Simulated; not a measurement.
# KF: LDA, GGA and meta-GGA on one cell

Aim: hold the geometry of KF and change the functional (LDA, PBEsol, r²SCAN), with LAPW and PAW, to see how pressure and electronic structure move. Some runs scale the volume too.

Computed with an electronic-structure code (DFT, scalar-relativistic, functionals as named in each step, unless a step's input says otherwise).

### 1 The structure to begin with

It takes space group Fm-3m (No. 225, cubic). Conventional cell: a = 5.347 Å, b = 5.347 Å, c = 5.347 Å, α = 90.00°, β = 90.00°, γ = 90.00°. Around K (site symmetry m-3m) lie 6 F at 2.67 Å. Around F (site symmetry m-3m) lie 6 K at 2.67 Å.

As a file:

```
K F
1.0
     0.00000    2.67350    2.67350
     2.67350    0.00000    2.67350
     2.67350    2.67350    0.00000
K F
1 1
Direct
  0.00000 0.00000 0.00000
  0.50000 0.50000 0.50000
```

Atoms are numbered in the order of the input: K1, F2.

### 2 LDA, LAPW

input.yaml

```yaml
crystal:
  lattice:
    - [0.0, 2.6735, 2.6735]
    - [2.6735, 0.0, 2.6735]
    - [2.6735, 2.6735, 0.0]
  atoms:
    - { symbol: K, position: [0.0, 0.0, 0.0] }
    - { symbol: F, position: [0.5, 0.5, 0.5] }
kpoints:
  mp_grid: { grid: [9, 9, 9] }
  band_path:
    path:
      - [0.0, 0.0, 0.0]
      - [0.5, 0.0, 0.5]
      - [0.625, 0.25, 0.625]
      - [0.375, 0.375, 0.75]
      - [0.0, 0.0, 0.0]
      - [0.5, 0.5, 0.5]
      - [0.5, 0.25, 0.75]
      - [0.5, 0.0, 0.5]
    npoints: 5
scf:
  occupations: { method: fermi_dirac, width: 0.01 }
hamiltonian:
  xc: lda
  pseudopotentials: { kind: all_electron, lapw: { basis_error: 0.001 } }
output:
  forces: true
  stress: true
  eigenvalues: true
```

Command:

```console
$ dft run input.yaml --threads 1 --pin off --max-ram 2048MiB --backend cpu --events-out ev --progress --plain --runs-dir out
```

What it wrote, cut to the lines that bear on the results:

```text
LAPW: plane waves up to 7.282 Å⁻¹, error target 1.0e-3 eV per atom; small_component_spin mean_spin; F in spheres of 1.329 Å, 7 of its electrons in bands, Dirac shells []; K in spheres of 1.344 Å, 17 of its electrons in bands, Dirac shells []
[...]
Pseudopotentials: kind: all_electron
Pseudopotential: K, LAPW, valence charge 17, Koelling and Harmon's equation, gaussian nucleus
Pseudopotential: F, LAPW, valence charge 7, Koelling and Harmon's equation, gaussian nucleus
Functional definition: SPW92
[...]
Crystal: 2 atoms, lattice volume = 38.218 Å³
Basis set: ecut = 202.04776584581055 eV, 259 PW (Γ), exchange–correlation at level 2
Bands: 16, of which v1, the nominal top of the filled ones, is band 12 counted from 1 (11 counted from 0)
Symmetry: 48 space group operations
Space group: Fm-3m (ITA 225), of the structure as read, at distance tolerance 3.4e-5 Å
k-points: 35 of 729
[...]
SCF iter   1: F=—  HF=-19051.317438 eV  |F-HF|=—  |Δ(HF+E_count)|=         —  Δρ=3.55e-2  dr2=7.96e-1  ethr=3.32e-3  ⟨swp⟩=2.1  Hψ=3502  notcnv=0
[...]
SCF iter   8: F=-19050.127678 eV  HF=-19050.127678 eV  |F-HF|=4.02e-9  |Δ(HF+E_count)|=   8.65e-8  Δρ=1.90e-6  dr2=2.26e-9  ethr=5.92e-10  ⟨swp⟩=2.0  Hψ=1715  notcnv=0
[...]
NSCF: frozen V_eff on 36 k-points
SCF converged after 8 iterations
Free energy (F): -19050.127678 eV
[...]
E sigma→0 (E₀):  -19050.127678 eV
Fermi energy:    4.255459 eV
[...]
--- Forces (eV/Å), atoms counted from 1 ---
  atom   1  K     -0.00000000     0.00000000    -0.00000000
  atom   2  F      0.00000000     0.00000000     0.00000000
[...]
--- Stress (GPa, compression-positive) ---
       -3.535522      -0.000000      -0.000000
       -0.000000      -3.535522      -0.000000
       -0.000000      -0.000000      -3.535522
  P = ⅓ Tr σ = -3.5355 GPa (-35.355 kbar)
--- Band table (eV; the first three rows and the last of 35) ---
  k-point 0: bands = ["-341.1511", "-268.9064", "-268.9064", "-268.9064", "-24.3209", "-16.8864", "-7.7537", "-7.7537", "-7.7537", "1.3503", "1.3503", "1.3503", "7.1419", "11.8712", "11.8712", "11.8712"]
[...]
```

Run time: 5.1 s. Hardware: 1 thread of Arm Neoverse V2, shared host.

This run gives: pressure -3.54 GPa; gap 5.79 eV, direct at Γ.

### 3 LDA, PAW

input.yaml, as its differences from that of step 2:

```diff
@@ -25,3 +25,3 @@
   xc: lda
-  pseudopotentials: { kind: all_electron, lapw: { basis_error: 0.001 } }
+  pseudopotentials: { kind: paw }
 output:
@@ -30 +30,2 @@
   eigenvalues: true
+  efg: { contact_densities: true }
```

Command:

```console
$ dft run input.yaml --threads 1 --pin off --max-ram 2048MiB --backend cpu --events-out ev --progress --plain --runs-dir out
```

What it wrote, cut to the lines that bear on the results:

```text
[...]
Pseudopotentials: kind: paw
Pseudopotential: K, paw, valence charge 9, recommended cutoff 420 eV (normal)
Pseudopotential: F, paw, valence charge 7, recommended cutoff 420 eV (normal)
Functional definition: SPW92
[...]
Crystal: 2 atoms, lattice volume = 38.218 Å³
Basis set: ecut = 420 eV, 725 PW (Γ)
Bands: 12, of which v1, the nominal top of the filled ones, is band 8 counted from 1 (7 counted from 0)
Symmetry: 48 space group operations
Space group: Fm-3m (ITA 225), of the structure as read, at distance tolerance 3.4e-5 Å
k-points: 35 of 729
[...]
SCF iter   1: F=—  HF=-2292.752611 eV  |F-HF|=—  |Δ(HF+E_count)|=         —  Δρ=1.54e-2  dr2=6.86e-2  ethr=1.77e-3  ⟨swp⟩=6.2  Hψ=2759  notcnv=0
[...]
SCF iter   6: F=-2292.731735 eV  HF=-2292.731735 eV  |F-HF|=1.04e-8  |Δ(HF+E_count)|=   3.02e-8  Δρ=7.06e-6  dr2=1.20e-8  ethr=4.19e-10  ⟨swp⟩=1.4  Hψ=1273  notcnv=0
[...]
Fermi energy:    3.903738 eV
[...]
--- Forces (eV/Å), atoms counted from 1 ---
  atom   1  K     -0.00000000     0.00000000     0.00000000
  atom   2  F      0.00000000    -0.00000000     0.00000000
[...]
--- Stress (GPa, compression-positive) ---
       -3.544186       0.000000       0.000000
       -0.000000      -3.544186      -0.000000
       -0.000000       0.000000      -3.544186
  P = ⅓ Tr σ = -3.5442 GPa (-35.442 kbar)
--- PAW observables at the nuclei: V_zz in 10²¹ V/m², potentials from the cell's mean, atoms counted from 1 ---
  atom   1  K  V_zz =    +0.000000   η = 0.0000   by run symmetry: forbidden
            electrostatic potential = -2064.182167 V   contact ρ = 34516.546368 e/Å³
  atom   2  F  V_zz =    -0.000000   η = 0.0000   by run symmetry: forbidden
            electrostatic potential = -735.831056 V   contact ρ = 3084.622189 e/Å³
--- Band table (eV; the first three rows and the last of 35) ---
  k-point 0: bands = ["-24.6775", "-17.2412", "-8.1129", "-8.1129", "-8.1129", "0.9952", "0.9952", "0.9952", "6.7937", "11.5194", "11.5194", "11.5194"]
[...]
```

It took 2 s on 1 thread of Arm Neoverse V2, shared host.

Result: pressure -3.54 GPa; gap 5.80 eV, direct at Γ.

### 4 PBEsol, LAPW

input.yaml, as its differences from that of step 3:

```diff
@@ -24,4 +24,4 @@
 hamiltonian:
-  xc: lda
-  pseudopotentials: { kind: paw }
+  xc: pbesol
+  pseudopotentials: { kind: all_electron, lapw: { basis_error: 0.001 } }
 output:
@@ -30,2 +30 @@
   eigenvalues: true
-  efg: { contact_densities: true }
```

Command:

```console
$ dft run input.yaml --threads 1 --pin off --max-ram 2048MiB --backend cpu --events-out ev --progress --plain --runs-dir out
```

What it wrote, cut to the lines that bear on the results:

```text
LAPW: plane waves up to 7.302 Å⁻¹, error target 1.0e-3 eV per atom; small_component_spin mean_spin; F in spheres of 1.329 Å, 7 of its electrons in bands, Dirac shells []; K in spheres of 1.345 Å, 17 of its electrons in bands, Dirac shells []
[...]
Pseudopotentials: kind: all_electron
Pseudopotential: K, LAPW, valence charge 17, Koelling and Harmon's equation, gaussian nucleus
Pseudopotential: F, LAPW, valence charge 7, Koelling and Harmon's equation, gaussian nucleus
Functional definition: PBEsol
[...]
Crystal: 2 atoms, lattice volume = 38.218 Å³
Basis set: ecut = 203.12569831735945 eV, 259 PW (Γ), exchange–correlation at level 2
Bands: 16, of which v1, the nominal top of the filled ones, is band 12 counted from 1 (11 counted from 0)
Symmetry: 48 space group operations
Space group: Fm-3m (ITA 225), of the structure as read, at distance tolerance 3.4e-5 Å
k-points: 35 of 729
[...]
SCF iter   8: F=-19076.376860 eV  HF=-19076.376860 eV  |F-HF|=1.80e-8  |Δ(HF+E_count)|=   2.58e-8  Δρ=3.39e-6  dr2=7.18e-9  ethr=1.40e-9  ⟨swp⟩=3.0  Hψ=1776  notcnv=0
[...]
NSCF: frozen V_eff on 36 k-points
SCF converged after 8 iterations
Free energy (F): -19076.376860 eV
[...]
E sigma→0 (E₀):  -19076.376860 eV
Fermi energy:    4.723509 eV
[...]
--- Forces (eV/Å), atoms counted from 1 ---
  atom   1  K     -0.00000000     0.00000000     0.00000000
  atom   2  F      0.00000000    -0.00000000     0.00000000
[...]
--- Stress (GPa, compression-positive) ---
       -0.715401       0.000000      -0.000000
        0.000000      -0.715401       0.000000
       -0.000000       0.000000      -0.715401
  P = ⅓ Tr σ = -0.7154 GPa (-7.154 kbar)
--- Band table (eV; the first three rows and the last of 35) ---
  k-point 0: bands = ["-341.6016", "-268.6272", "-268.6272", "-268.6272", "-24.2617", "-16.8278", "-7.5756", "-7.5756", "-7.5756", "1.6979", "1.6979", "1.6979", "7.7302", "12.3258", "12.3258", "12.3258"]
[...]
```

Run time: 5.5 s. Hardware: 1 thread of Arm Neoverse V2, shared host.

Result: pressure -0.72 GPa; gap 6.03 eV, direct at Γ.

### 5 PBEsol, PAW

input.yaml, as its differences from that of step 4:

```diff
@@ -25,3 +25,3 @@
   xc: pbesol
-  pseudopotentials: { kind: all_electron, lapw: { basis_error: 0.001 } }
+  pseudopotentials: { kind: paw }
 output:
@@ -30 +30,6 @@
   eigenvalues: true
+  efg: { contact_densities: true }
+  write_density: true
+  write_potential: true
+  elf: true
+  volumetric_format: npy
```

Command:

```console
$ dft run input.yaml --threads 1 --pin off --max-ram 2048MiB --backend cpu --events-out ev --progress --plain --runs-dir out
```

What it wrote:

```text
Engine: dft
Pseudopotentials: kind: paw
Pseudopotential: K, paw, valence charge 9, recommended cutoff 420 eV (normal)
Pseudopotential: F, paw, valence charge 7, recommended cutoff 420 eV (normal)
Functional definition: PBEsol
  exchange = pbesol_x
  correlation = pbesol_c
Crystal: 2 atoms, lattice volume = 38.218 Å³
Basis set: ecut = 420 eV, 725 PW (Γ), exchange–correlation on 54×54×54 points (8 copies of the dense FFT grid, shifted against one another)
Bands: 12, of which v1, the nominal top of the filled ones, is band 8 counted from 1 (7 counted from 0)
Symmetry: 48 space group operations
Space group: Fm-3m (ITA 225), of the structure as read, at distance tolerance 3.4e-5 Å
k-points: 35 of 729
Non-local potential: K, projectors of the file, l = 0: 3, l = 1: 2, l = 2: 2
Non-local potential: F, projectors of the file, l = 0: 2, l = 1: 2, l = 2: 1
PAW form: soft (Blöchl's): semilocal exchange-correlation on the pseudo side does not see the compensation charge
PAW frozen core: K, regenerated for the run's functional, and the local potential with it (the file was generated under x = pbe(κ = 0.804, μ = 0.2195149727645171), c = pbe(β = 0.06672455060314922))
PAW frozen core: F, regenerated for the run's functional, and the local potential with it (the file was generated under x = pbe(κ = 0.804, μ = 0.2195149727645171), c = pbe(β = 0.06672455060314922))
PAW one-centre angular grid: K, 110 points (default); XC on 64 Gauss nodes
PAW one-centre angular grid: F, 110 points (default); XC on 64 Gauss nodes
Initial density: superposition of atomic densities (neutral atoms: chi_scale 0, normalization atom), corrected by the library's trained network
Initial wavefunctions: pseudopotential atomic-orbital guess
Functional: x = pbesol(κ = 0.804, μ = 0.12345679012345678), c = pbesol(β = 0.046)
SCF iter   1: F=—  HF=-2319.111483 eV  |F-HF|=—  |Δ(HF+E_count)|=         —  Δρ=9.75e-3  dr2=2.38e-2  ethr=1.77e-3  ⟨swp⟩=6.3  Hψ=2777  notcnv=0
preconditioner: auto → none  [insulator: Δε(μ)=5.875 eV  Ē_g=17.381 eV  σ=0.010 eV  W_gap=1.00  n_scr=14 (ndim 8)  ℏωp=22.5 eV  f_vac=0.124  D(μ)=0.00/eV (n_scr^D=0)  ε∞_Penn≈2.7]
SCF iter   2: F=—  HF=-2319.105439 eV  |F-HF|=—  |Δ(HF+E_count)|=   6.04e-3  Δρ=5.26e-3  dr2=6.31e-3  ethr=1.49e-4  ⟨swp⟩=2.0  Hψ=1085  notcnv=0
SCF iter   3: F=—  HF=-2319.103677 eV  |F-HF|=—  |Δ(HF+E_count)|=   1.76e-3  Δρ=7.78e-4  dr2=1.40e-4  ethr=3.95e-5  ⟨swp⟩=2.0  Hψ=788  notcnv=0
SCF iter   4: F=—  HF=-2319.103686 eV  |F-HF|=—  |Δ(HF+E_count)|=   8.68e-6  Δρ=2.41e-4  dr2=6.47e-6  ethr=8.76e-7  ⟨swp⟩=3.0  Hψ=809  notcnv=0
SCF iter   5: F=—  HF=-2319.103692 eV  |F-HF|=—  |Δ(HF+E_count)|=   5.86e-6  Δρ=4.62e-5  dr2=6.05e-7  ethr=4.04e-8  ⟨swp⟩=2.0  Hψ=728  notcnv=0
SCF iter   6: F=-2319.103692 eV  HF=-2319.103692 eV  |F-HF|=1.01e-8  |Δ(HF+E_count)|=   1.49e-7  Δρ=4.16e-6  dr2=5.51e-9  ethr=6.25e-10  ⟨swp⟩=8.0  Hψ=2703  notcnv=0
SCF 1 converged in 6 iterations: F = -2319.103692 eV  dr2 = 5.51e-9
NSCF: frozen V_eff on 36 k-points
SCF converged after 6 iterations
Free energy (F): -2319.103692 eV
Harris-Foulkes:  -2319.103692 eV  (|F-HF|=1.01e-8)
Internal energy: -2319.103692 eV  (E = F + TS)
E sigma→0 (E₀):  -2319.103692 eV
Fermi energy:    4.373178 eV
--- Per-component energies (eV) ---
  E_band       = -125.906030
  E_kinetic    = 460.994082
  E_local      = -1110.465653  (includes V_loc(G=0)·N_el)
  E_nonlocal   = 87.200162
  E_hartree    = 398.863735
  E_xc         = -213.173987
  E_vxc        = -266.459083  (∫ρ·V_xc dr)
  E_paw        = -955.222254  (= ΣΔE_a)
  E_vpaw       = -94.907238  (= ΣTr[D̂ρ^β])
  E_aug_tail   = 0.002033  (compensation charges beyond the density's cutoff)
  E_ewald      = -987.452138
  E_core_change = 0.150328  (= ΣΔE_core)
  E_smearing   = -0.000000  (= −TS)
  E_closure    = -0.000000  (closes the sum)
  Σ components = -2319.103692   (vs F -2319.103692, Δ=0.00e0)
--- Forces (eV/Å), atoms counted from 1 ---
  atom   1  K     -0.00000000     0.00000000     0.00000000
  atom   2  F      0.00000000    -0.00000000     0.00000000
  max |Σ_I F_I| component: 3.02e-29 eV/Å
--- Stress (GPa, compression-positive) ---
       -0.716895       0.000000       0.000000
        0.000000      -0.716895      -0.000000
        0.000000       0.000000      -0.716895
  P = ⅓ Tr σ = -0.7169 GPa (-7.169 kbar)
--- PAW observables at the nuclei: V_zz in 10²¹ V/m², potentials from the cell's mean, atoms counted from 1 ---
  atom   1  K  V_zz =    +0.000000   η = 0.0000   by run symmetry: forbidden
            electrostatic potential = -2064.066437 V   contact ρ = 34665.384068 e/Å³
  atom   2  F  V_zz =    +0.000000   η = 0.0000   by run symmetry: forbidden
            electrostatic potential = -736.006945 V   contact ρ = 3109.096599 e/Å³
--- Band table (eV; the first three rows and the last of 35) ---
  k-point 0: bands = ["-24.6143", "-17.1817", "-7.9298", "-7.9298", "-7.9298", "1.3452", "1.3452", "1.3452", "7.3823", "11.9735", "11.9735", "11.9735"]
  k-point 1: bands = ["-24.6031", "-17.1921", "-7.9631", "-7.9342", "-7.9342", "1.2291", "1.3019", "1.3019", "7.7296", "11.7595", "12.1393", "12.1393"]
  k-point 2: bands = ["-24.5745", "-17.2186", "-8.0467", "-7.9453", "-7.9453", "0.9680", "1.1949", "1.1949", "8.6284", "11.4106", "12.5695", "12.5695"]
  k-point 34: bands = ["-24.4948", "-17.2270", "-8.3344", "-8.2867", "-8.0202", "0.9280", "1.1410", "1.1948", "10.7285", "11.1973", "12.5090", "14.6781"]
```

Run time: 2.4 s. Hardware: 1 thread of Arm Neoverse V2, shared host.

This run gives: pressure -0.72 GPa; gap 6.04 eV, direct at Γ.

### 6 r²SCAN, LAPW

input.yaml, as its differences from that of step 5:

```diff
@@ -24,4 +24,4 @@
 hamiltonian:
-  xc: pbesol
-  pseudopotentials: { kind: paw }
+  xc: r2scan
+  pseudopotentials: { kind: all_electron, lapw: { basis_error: 0.001 } }
 output:
@@ -30,6 +30 @@
   eigenvalues: true
-  efg: { contact_densities: true }
-  write_density: true
-  write_potential: true
-  elf: true
-  volumetric_format: npy
```

Command:

```console
$ dft run input.yaml --threads 1 --pin off --max-ram 2048MiB --backend cpu --events-out ev --progress --plain --runs-dir out
```

What it wrote, cut to the lines that bear on the results:

```text
LAPW: plane waves up to 7.312 Å⁻¹, error target 1.0e-3 eV per atom; small_component_spin mean_spin; F in spheres of 1.326 Å, 7 of its electrons in bands, Dirac shells []; K in spheres of 1.348 Å, 17 of its electrons in bands, Dirac shells []
[...]
Pseudopotentials: kind: all_electron
Pseudopotential: K, LAPW, valence charge 17, Koelling and Harmon's equation, gaussian nucleus
Pseudopotential: F, LAPW, valence charge 7, Koelling and Harmon's equation, gaussian nucleus
Functional definition: r2SCAN
[...]
Crystal: 2 atoms, lattice volume = 38.218 Å³
Basis set: ecut = 203.71201114136846 eV, 259 PW (Γ), exchange–correlation at level 3
Bands: 16, of which v1, the nominal top of the filled ones, is band 12 counted from 1 (11 counted from 0)
Symmetry: 48 space group operations
Space group: Fm-3m (ITA 225), of the structure as read, at distance tolerance 3.4e-5 Å
k-points: 35 of 729
[...]
SCF iter   8: F=-19112.863806 eV  HF=-19112.863806 eV  |F-HF|=2.79e-9  |Δ(HF+E_count)|=   6.48e-8  Δρ=1.54e-6  dr2=1.40e-9  dr2_τ=3.26e-10  ethr=3.85e-10  ⟨swp⟩=2.0  Hψ=1715  notcnv=0
[...]
NSCF: frozen V_eff on 36 k-points
SCF converged after 8 iterations
Free energy (F): -19112.863806 eV
[...]
E sigma→0 (E₀):  -19112.863806 eV
Fermi energy:    4.673436 eV
[...]
--- Forces (eV/Å), atoms counted from 1 ---
  atom   1  K     -0.00000000     0.00000000    -0.00000000
  atom   2  F      0.00000000    -0.00000000     0.00000000
[...]
--- Stress (GPa, compression-positive) ---
       -0.560543       0.000000      -0.000000
        0.000000      -0.560543       0.000000
       -0.000000       0.000000      -0.560543
  P = ⅓ Tr σ = -0.5605 GPa (-5.605 kbar)
--- Band table (eV; the first three rows and the last of 35) ---
  k-point 0: bands = ["-348.3192", "-272.7288", "-272.7288", "-272.7288", "-25.8274", "-18.5413", "-8.3035", "-8.3035", "-8.3035", "1.2519", "1.2519", "1.2519", "8.0752", "12.7084", "12.7084", "12.7084"]
[...]
```

Run time: 6.4 s. Hardware: 1 thread of Arm Neoverse V2, shared host.

Read from it: pressure -0.56 GPa; gap 6.82 eV, direct at Γ.

### 7 r²SCAN, PAW

input.yaml, as its differences from that of step 6:

```diff
@@ -25,3 +25,3 @@
   xc: r2scan
-  pseudopotentials: { kind: all_electron, lapw: { basis_error: 0.001 } }
+  pseudopotentials: { kind: paw }
 output:
@@ -30 +30,2 @@
   eigenvalues: true
+  efg: { contact_densities: true }
```

Command:

```console
$ dft run input.yaml --threads 1 --pin off --max-ram 2048MiB --backend cpu --events-out ev --progress --plain --runs-dir out
```

What it wrote, cut to the lines that bear on the results:

```text
[...]
Pseudopotentials: kind: paw
Pseudopotential: K, paw, valence charge 9, recommended cutoff 500 eV (meta_gga)
Pseudopotential: F, paw, valence charge 7, recommended cutoff 500 eV (meta_gga)
Functional definition: r2SCAN
[...]
Crystal: 2 atoms, lattice volume = 38.218 Å³
Basis set: ecut = 500 eV, 941 PW (Γ), exchange–correlation on 120×120×120 points (64 copies of the dense FFT grid, shifted against one another)
Bands: 12, of which v1, the nominal top of the filled ones, is band 8 counted from 1 (7 counted from 0)
Symmetry: 48 space group operations
Space group: Fm-3m (ITA 225), of the structure as read, at distance tolerance 3.4e-5 Å
k-points: 35 of 729
[...]
SCF iter   1: F=—  HF=-2355.151090 eV  |F-HF|=—  |Δ(HF+E_count)|=         —  Δρ=7.38e-3  dr2=1.93e-2  dr2_τ=2.70e-2  ethr=1.77e-3  ⟨swp⟩=6.5  Hψ=2876  notcnv=0
[...]
Fermi energy:    4.323265 eV
[...]
--- Forces (eV/Å), atoms counted from 1 ---
  atom   1  K     -0.00000000    -0.00000000     0.00000000
  atom   2  F      0.00000000    -0.00000000     0.00000000
[...]
--- Stress (GPa, compression-positive) ---
       -0.549347       0.000000      -0.000000
       -0.000000      -0.549347       0.000000
       -0.000000       0.000000      -0.549347
  P = ⅓ Tr σ = -0.5493 GPa (-5.493 kbar)
--- PAW observables at the nuclei: V_zz in 10²¹ V/m², potentials from the cell's mean, atoms counted from 1 ---
  atom   1  K  V_zz =    +0.000000   η = 0.0000   by run symmetry: forbidden
            electrostatic potential = -2063.758889 V   contact ρ = 34723.071374 e/Å³
  atom   2  F  V_zz =    +0.000000   η = 0.0000   by run symmetry: forbidden
            electrostatic potential = -736.772977 V   contact ρ = 3119.791651 e/Å³
--- Band table (eV; the first three rows and the last of 35) ---
  k-point 0: bands = ["-26.1439", "-18.8857", "-8.6274", "-8.6274", "-8.6274", "0.9032", "0.9032", "0.9032", "7.7234", "12.3568", "12.3568", "12.3568"]
[...]
```

It took 4.1 s on 1 thread of Arm Neoverse V2, shared host.

This run gives: pressure -0.55 GPa; gap 6.82 eV, direct at Γ.

(Part 1 of 2 ends here.)
